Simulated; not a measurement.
SrO: what changed settings do

All trials start from this input:

```yaml
crystal:
  lattice:
    - [0.0, 2.5837846888, 2.5837846888]
    - [2.5837846888, 0.0, 2.5837846888]
    - [2.5837846888, 2.5837846888, 0.0]
  atoms:
    - { symbol: Sr, position: [0.5, 0.5, 0.5] }
    - { symbol: O, position: [0.0, 0.0, 0.0] }
basis:
  ecutwfc: 420
kpoints:
  mp_grid: { grid: [6, 6, 6] }
hamiltonian:
  xc: pbe
scf:
  occupations: { method: gaussian, width: 0.1 }
output:
  forces: true
  stress: true
  eigenvalues: true
```

Command:

```bash
dft run input.yaml --threads 1 --pin off --max-ram 1331MiB --backend cpu --events-out ev --progress --plain --runs-dir out
```

The run converges in 7 SCF iterations on 16 irreducible k-points: pressure 1.39 GPa, gap on the sampled k-points 3.32 eV.

These settings were drawn at random to show what each does; none of the numbers is a converged property of the crystal. Each trial's input is given as a difference from the reference's; energies are extrapolated to zero smearing where there is one, and pressure is positive in compression. Charged cells sit in a uniform background, and their pressures hang on that convention.

**Question.** Trial 1:

```diff
 basis:
-  ecutwfc: 420
+  ecutwfc: "17 Ry"
 kpoints:
-  mp_grid: { grid: [6, 6, 6] }
+  mp_grid: { grid: [5, 1, 1] }
+  band_path: { path: [VBM, CBM], npoints: 5 }
 scf:
+  max_iter: 80
+  convergence: { dr2_threshold: "1e-11 eV" }
```

What happens?

**Answer.** The run converges in 8 SCF iterations on 3 irreducible k-points: energy 2.17 eV per atom above the reference, pressure 10.10 GPa (unreliable at so low a cutoff), gap on the sampled k-points 3.70 eV. It warns that the cutoff lies under the recommended one, 420 eV for these potentials; that the mesh lowers the symmetry.

**Question.** Trial 2:

```diff
-basis:
-  ecutwfc: 420
+basis: {}
 hamiltonian:
+  hubbard: { sites: [{ species: O, l: p, u_eff: 5.9 }] }
+  pseudopotentials: { kind: nc }
 scf:
+  lower_state_search: "off"
```

What happens?

**Answer.** The run converges in 8 SCF iterations on 16 irreducible k-points: at 1240 eV, the cutoff that these potentials take when none is typed, pressure -0.80 GPa, gap on the sampled k-points 5.01 eV. Under a U the state reached may not be the lowest.

**Question.** Trial 3:

```diff
+total_charge: -0.5
 kpoints:
-  mp_grid: { grid: [6, 6, 6] }
+  mp_grid: { grid: [7, 1, 3], shift: [0, 0, 0.5] }
```

What does the program give?

**Answer.** The run converges in 6 SCF iterations on 11 irreducible k-points: pressure -10.28 GPa (with the neutralising background of the charged cell), no gap. It warns that the mesh lowers the symmetry.

**Question.** Trial 4 (volume scaled):

```diff
 crystal:
   lattice:
-    - [0.0, 2.5837846888, 2.5837846888]
-    - [2.5837846888, 0.0, 2.5837846888]
-    - [2.5837846888, 2.5837846888, 0.0]
+    - [0.0, 2.6008963444, 2.6008963444]
+    - [2.6008963444, 0.0, 2.6008963444]
+    - [2.6008963444, 2.6008963444, 0.0]
+total_charge: 2
 basis:
-  ecutwfc: 420
+  ecutwfc: "25 Ry"
 kpoints:
-  mp_grid: { grid: [6, 6, 6] }
+  mp_grid: { grid: [2, 2, 2] }
+  band_path: { path: [VBM, CBM], npoints: 5 }
 hamiltonian:
-  xc: pbe
+  xc: pbesol
 scf:
-  occupations: { method: gaussian, width: 0.1 }
+  occupations: { method: fermi_dirac, width: 0.1 }
+  n_extra_bands: 8
+accuracy: medium
```

What does the program give?

**Answer.** The run converges in 8 SCF iterations on 3 irreducible k-points: pressure 59.25 GPa (with the neutralising background of the charged cell), no gap. It warns that the cutoff lies under the recommended one, 420 eV for these potentials.

**Question.** Trial 5:

```diff
 kpoints:
-  mp_grid: { grid: [6, 6, 6] }
+  mp_grid: { grid: [2, 6, 3] }
 hamiltonian:
+  dispersion: d3bj
 scf:
+  eigensolver: { mixed_precision: false }
+  max_iter: 77
```

What does the program give?

**Answer.** The run converges in 6 SCF iterations on 20 irreducible k-points: pressure -1.07 GPa, gap on the sampled k-points 3.29 eV. It warns that the mesh lowers the symmetry.

**Question.** Trial 6:

```diff
+total_charge: 0.25
 basis:
+  ecutrho_ratio: 12
 hamiltonian:
+  hubbard: { sites: [{ species: O, l: p, u_eff: 4.0 }] }
+  dispersion: d4
```

How does this run end?

**Answer.** The run converges in 8 SCF iterations on 16 irreducible k-points: pressure 7.25 GPa (with the neutralising background of the charged cell), no gap. It warns that the count of filled bands differs between k-points.

**Question.** Trial 7 (volume scaled):

```diff
 crystal:
   lattice:
-    - [0.0, 2.5837846888, 2.5837846888]
-    - [2.5837846888, 0.0, 2.5837846888]
-    - [2.5837846888, 2.5837846888, 0.0]
+    - [0.0, 2.6177857549, 2.6177857549]
+    - [2.6177857549, 0.0, 2.6177857549]
+    - [2.6177857549, 2.6177857549, 0.0]
+  symmetry: { detect: false }
 hamiltonian:
-  xc: pbe
+  xc: lda
 scf:
-  occupations: { method: gaussian, width: 0.1 }
+  occupations: { method: methfessel_paxton, width: "0.005 Ry" }
 output:
+  populations: true
```

What does the program give?

**Answer.** The run converges in 6 SCF iterations on 112 irreducible k-points: pressure -8.31 GPa, gap on the sampled k-points 3.19 eV.

**Question.** Trial 8:

```diff
 basis:
-  ecutwfc: 420
+  ecutwfc: 490
 kpoints:
-  mp_grid: { grid: [6, 6, 6] }
+  mp_grid: { grid: [5, 2, 4] }
 hamiltonian:
-  xc: pbe
+  xc: lda
 scf:
+  eigensolver: { mixed_precision: false }
+  max_iter: 80
```

What happens?

**Answer.** The run converges in 6 SCF iterations on 22 irreducible k-points: pressure -5.65 GPa, gap on the sampled k-points 3.14 eV. It warns that the mesh lowers the symmetry.

**Question.** Trial 9:

```diff
 kpoints:
-  mp_grid: { grid: [6, 6, 6] }
+  mp_grid: { grid: [-2, 2, 2] }
 scf:
-  occupations: { method: gaussian, width: 0.1 }
+  occupations: { method: tetrahedron, width: 0.05 }
+  mixing:
+    algorithm: msr1
+    beta: 0.79
+    preconditioner: local_kerker
+    q_tf: 0.84
+  initial_density: { chi_scale: 0, normalization: atom }
+  max_iter: 78
```

How does this run end?

**Answer.** The program refuses the input:

```text
Error: YAML parse error: error: line 12 column 21: invalid u32
```

Next try, with these keys changed back:

```diff
 kpoints:
-  mp_grid: { grid: [-2, 2, 2] }
+  mp_grid: { grid: [6, 6, 6] }
```

The run converges in 10 SCF iterations on 16 irreducible k-points: the reference's energy to 0.01 meV per atom, pressure 1.39 GPa, gap on the sampled k-points 3.32 eV. It warns that the printed bands weren't solved further after the SCF; that the smearing width isn't read; that forces and stress under tetrahedra may miss the energy's slope.

**Question.** Trial 10:

```diff
 kpoints:
+  band_path: { path: [[0, 0, 0], [0.5, 0, 0], [0.5, 0.5, 0.5]], npoints: 8 }
 hamiltonian:
-  xc: pbe
+  xc: lda
 scf:
-  occupations: { method: gaussian, width: 0.1 }
+  occupations: { method: cold, width: 0.03 }
+  mixing: { beta: 0.15, ndim: 2 }
+  initial_density: { chi_scale: 0, normalization: atom }
+  convergence: { dr2_threshold: "1e-3 eV" }
+  max_iter: 96
```

What does the program give?

**Answer.** The run converges in 8 SCF iterations on 16 irreducible k-points: pressure -5.49 GPa, gap on the sampled k-points 3.18 eV. It warns that the SCF threshold is loose for the forces; that the SCF threshold is loose for the stress.

Wall time of the runs with 2 atoms in the input, where recorded: PBE+D3(BJ) single point, 1.7 s; PBE single point (4 runs), 1.6 to 5 s each; LDA single point (3 runs), 1.9 to 12 s each; PBE+D4+U single point, 4.5 s; PBE+U single point, 4.8 s; PBEsol single point, 5.5 s. They ran on one thread (processor not recorded). This isn't a like-for-like benchmark. The program was a development build.
